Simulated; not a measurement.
Runs of the program on MnH2O2 (Pyrochroite). It takes space group P-3m1 (No. 164, trigonal). The conventional cell has a = 3.250 Å, b = 3.250 Å, c = 4.480 Å, α = 90.00°, β = 90.00°, γ = 120.00°. Mn (site symmetry -3m) has 6 O at 2.13 Å as nearest neighbours. O (site symmetry 3m) has 1 H at 0.99 Å as nearest neighbours. H (site symmetry 3m) is surrounded by 1 O at 0.99 Å.

```tsv
task	level	spin	U	cell	smearing	broadening	hubbard projectors	double counting	gap on the mesh (eV)	pressure (GPa)	moment (μB)
single point	PBE	collinear, ferromagnetic start	-	as given	gaussian 0.05 eV	-	-	-	0.28	(b)	5.00
optical spectrum	PBEsol+D4+U	collinear, random start	Mn d U = 6 eV	as given	gaussian 0.1 eV	0.1 eV	ortho-atomic (the default)	fll (the default)	1.65	-	5.00
relaxation of cell and atoms	PBEsol+U	collinear, ferromagnetic start	Mn d U = 7 eV	relaxed	gaussian 0.1 eV	-	ortho-atomic (the default)	fll (the default)	1.96	0.0	5.00
optical spectrum	LDA+U	collinear, ferromagnetic start	Mn d U = 7 eV	volume scaled by 0.92	tetrahedron	0.1 eV	ortho-atomic (the default)	fll (the default)	(a)	-	5.00
```

Alike in all rows: potentials or basis built-in PAW; k mesh 9 × 9 × 6; cutoff (eV) 420.

**Question.** Estimate the missing entries.

**Answer.** (a) 1.90; (b) 10.9.

Caveats: odd divisions of the mesh miss points on the zone boundary, where band edges often lie, so the gap on the mesh can be too wide; a cell with one magnetic atom can't hold antiferromagnetic order, which such compounds often take; the magnetic or orbital state may not be the lowest (some runs); the PAW data sets come from PBE, with cores solved anew for the run's functional, which leaves a small shift of forces and pressure (some runs); spectra need much finer meshes, so this one isn't converged (some runs); independent-particle spectra lack excitons (some runs); forces of over 1 eV/Å show positions far from the minimum, so gaps and moduli don't describe the material at rest (some runs).

A k mesh can miss the band edges.

Time and hardware: 4 timed runs behind this (inputs of 5 atoms) needed 3.2 s to 17 min of wall time each, on 2 threads of Intel Xeon Platinum 8488C (Sapphire Rapids). Of these: PBE single point, 3.2 s; PBEsol+U cell relaxation, 33 s. Launch command: `dft run input.yaml --threads 2 --pin off --max-ram 5632MiB --backend cpu --events-out ev --progress --plain --runs-dir out`. The times give a sense of scale, and aren't a controlled comparison. The hosts were shared, so the times are rough. The program was a development build.
